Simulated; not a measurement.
**NaBF4, a database entry at a rescaled volume**

```
CELL_PARAMETERS angstrom
3.43020 3.14176 0.00000
3.43020 -3.14176 0.00000
0.00000 0.00000 -6.81505
ATOMIC_POSITIONS crystal
Na 0.65520 0.34480 0.75000
Na 0.34480 0.65520 0.25000
B 0.16080 0.83920 0.75000
B 0.83920 0.16080 0.25000
F 0.29200 0.70800 0.91540
F 0.70800 0.29200 0.41540
F 0.70800 0.29200 0.08460
F 0.29200 0.70800 0.58460
F 0.19560 0.13320 0.75000
F 0.80440 0.86680 0.25000
F 0.13320 0.19560 0.25000
F 0.86680 0.80440 0.75000
```

Method: PBE, no spin polarisation; PAW, plane waves to 420 eV, 6×6×4 Γ-centred mesh, fermi-dirac occupations (width 0.1 eV), atoms fixed.

- Stress: The pressure is 4.0 GPa (compression positive), so with the atoms held at these fractions the cell would first expand.
- Band edges: Within 0.7 eV of the edges, the states project mainly on F p (100 %) below the gap and on Na s (74 %) and F s (17 %) above it.
- Charges: Bader charges in e: Na +0.92, B +2.46, F -0.85. In the mean B gives up most and F takes most.
- Forces: The largest is on F9 (and as large on other atoms): 0.79 eV/Å, components (0.68, -0.41, 0.00). It makes 176° with the line to a nearest neighbour, B3 at 1.39 Å, pointing away from it.
- Electronic structure: The gap is 7.98 eV, indirect (the least direct gap found is 8.20 eV).

Origin: a database entry at a rescaled volume.

Time and hardware: the run behind this (12 atoms in its input) took 95 s of wall time on one thread (processor not recorded). The program was a development build.
